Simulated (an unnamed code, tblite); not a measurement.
Al$_{2}$CdS$_{4}$: GFN1-xTB, run from Python

These are simulated results from tblite 0.8.0, not measurements. The cell began as a measured structure and was relaxed with r2SCAN in plane waves (unnamed code). All runs are without spin polarisation.

Space group I-4 (No. 82), tetragonal; conventional cell a = 5.596 Å, c = 10.170 Å, 22.75 Å³ an atom. Around Al lie 4 S at 2.26 Å; around Cd lie 4 S at 2.55 Å; around S lie 2 Al at 2.26 Å and 1 Cd at 2.55 Å.

tblite solves periodic systems at the zone centre alone, so the script builds a cluster of 2×2×1 conventional cells (56 atoms), which folds in a coarse mesh of k points.

run.py reads:

```python
import json
from ase import Atoms
from ase.build import make_supercell
from ase.units import Bohr, GPa, Hartree
from tblite.interface import Calculator

atoms = Atoms(['Al', 'Al', 'Cd', 'S', 'S', 'S', 'S'],
              cell=[[-2.79780689, 2.79780689, 5.08508817], [2.79780689, -2.79780689, 5.08508817], [2.79780689, 2.79780689, -5.08508817]],
              scaled_positions=[[0.75, 0.25, 0.5], [0.0, 0.0, 0.0], [0.5, 0.5, 0.0], [0.369986199, 0.354114446, 0.456316955], [0.645885554, 0.102202509, 1.015871753], [0.897797491, 0.913669244, 0.543683045], [0.086330756, 0.630013801, -0.015871753]],
              pbc=True)
cluster = make_supercell(atoms, [[0, 2, 2], [2, 0, 2], [1, 1, 0]])
calc = Calculator('GFN1-xTB', cluster.numbers, cluster.positions / Bohr, lattice=cluster.cell[:] / Bohr, periodic=cluster.pbc)
calc.set('temperature', 0.02 / Hartree)
calc.set('max-iter', 150)
res = calc.singlepoint()
levels = res.get('orbital-energies') * Hartree
nv = round(res.get('orbital-occupations').sum() / 2)
cells = len(cluster) // len(atoms)
out = {'energy_per_cell': res.get('energy') * Hartree / cells, 'homo': levels[nv - 1], 'lumo': levels[nv],
       'stress': (-res.get('virial') * Hartree / cluster.get_volume() / GPa).tolist(), 'charges': res.get('charges')[:len(atoms)].tolist(), 'electrons': 2 * nv / cells}
json.dump(out, open('results.json', 'w'))
for key, value in out.items():
    print(key, value)
```

Command: `python run.py`.

Output:

```
------------------------------------------------------------
  cycle        total energy    energy error   density error
------------------------------------------------------------
      1     -145.9147424536  -1.4590534E+02   5.7175387E-01
      2     -145.4710878060   4.4365465E-01   3.6244119E-01
      3     -148.2068528256  -2.7357650E+00   2.6830120E-01
      4     -149.3677718565  -1.1609190E+00   1.8640203E-02
      5     -149.3704533170  -2.6814605E-03   6.9920554E-03
      6     -149.3707358136  -2.8249657E-04   3.0614865E-03
      7     -149.3708024202  -6.6606627E-05   7.7546325E-04
      8     -149.3708118087  -9.3884832E-06   3.0181182E-04
      9     -149.3708125906  -7.8192650E-07   3.9125776E-05
     10     -149.3708125990  -8.4338581E-09   8.9308152E-06
------------------------------------------------------------

energy_per_cell -508.0733553007608
homo -12.21462582716457
lumo -11.16303895587928
stress [[0.30943913894499714, 8.794985704695981e-07, 3.367641757971455e-08], [8.794985709564139e-07, 0.30943927981962205, -1.7700718296219394e-06], [3.367641786986598e-08, -1.7700718298008082e-06, 0.4614808036964397]]
charges [0.22590083823535673, 0.22047050423237968, 0.21523310269922424, -0.16541055111282918, -0.16538656984407177, -0.16539218859574994, -0.16542075736931544]
electrons 32.0
```

The cycle table is in hartree for the whole cluster, and the lines after it are in eV (the energy for one cell). The printed stress is in GPa and positive in compression, and the pressure is its mean diagonal.

GFN1-xTB gives a gap of 1.05 eV. On the same cell, plane-wave PBE (unnamed code, 6×6×6 k points and the special points) gives a gap of 2.81 eV and r2SCAN a gap of 3.36 eV; on shared hosts these took about 19 and 45 core-seconds on the 7-atom cell. Semilocal gaps usually lie below measured ones. xTB was fitted to molecules, so gaps, charges and pressures of solids can be far off, and the gap also depends on the size of the cluster.

The same script was run on cells scaled at fixed shape and fractional coordinates:

| volume (Å³/atom) | energy (meV/atom) | pressure (GPa, positive in compression) | gap (eV) |
| --- | --- | --- | --- |
| 20.02 | 93.6 | 12.01 | 1.32 |
| 21.38 | 22.3 | 5.16 | 1.17 |
| 22.75 | 0.0 | 0.36 | 1.05 |
| 24.11 | 12.2 | -3.03 | 0.95 |
| 25.47 | 48.9 | -5.45 | 0.87 |

A Birch-Murnaghan fit puts the minimum at 22.87 Å³/atom, 0.5 % above the given cell, with a bulk modulus of 65.3 GPa at fixed shape.

xTB was fitted mostly to molecules, and a small cluster samples few k points, so gaps, pressures and kinks along a curve can be far from a solid's.

The runs are scalar-relativistic, without spin-orbit coupling.
